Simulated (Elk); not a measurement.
Runs of Elk 11.2.3 (patched build) on KCl (Sylvite). Symmetry: Fm-3m, No. 225, cubic system. The conventional cell has a = 6.293 Å, b = 6.293 Å, c = 6.293 Å, α = 90.00°, β = 90.00°, γ = 90.00°. K (site symmetry m-3m) has 6 Cl at 3.15 Å as nearest neighbours. Cl (site symmetry m-3m) has 6 K at 3.15 Å as nearest neighbours. 

```csv
task,level,potentials or basis,meta-GGA potential,band path,tasks,muffin-tin radii,gmaxvr,rgkmax,gap on the mesh (eV)
band structure,r2SCAN,APW+lo,"local Kohn-Sham, partly deorbitalised",G-X-W-K-G-L-U-W-L-K,"[0, 21]","Cl 2.2, K 2.4 bohr",14,8,4.86
band structure,LDA,APW+lo,-,G-X-W-K-G-L-U-W-L-K,"[0, 21]","Cl 2.2, K 2.4 bohr",14,8,4.75
single point,PBE,APW+lo,-,-,[0],"K 2.4, Cl 2.2 bohr",14,8,(a)
single point,PBE,APW+lo converged,-,-,"[0, 33, 43, 53]","K 2.4, Cl 2.2 bohr",20,10,5.19
```

Alike in all rows: no spin polarisation; cell as given; k mesh 7 × 7 × 7; smearing fermi-dirac 0.05 eV.

Question: Fill in the values left out.

Answer: (a) 5.21.

Caveats: an odd mesh through Γ misses points on the zone boundary, where band edges often lie (some runs); this program builds an approximate local potential for meta-GGAs, so gaps lie well below those of generalised Kohn-Sham codes, and volumes and moduli can be off by 1 to 2 % and 10 % (some runs).

Not every run made on this cell is shown here.

Wall time of the runs with 2 atoms in the input: LDA band structure, 6 s on 4 threads of Intel Xeon Platinum 8488C (Sapphire Rapids); PBE single point (2 runs), 5.3 to 35 s each on 4 threads of Arm Neoverse V2; r2SCAN band structure, 22 s on 4 threads of Arm Neoverse V2. Launch command: `OMP_NUM_THREADS=4 elk`. The times give a sense of scale, and aren't a controlled comparison. The hosts were shared with other jobs, which can slow a run.
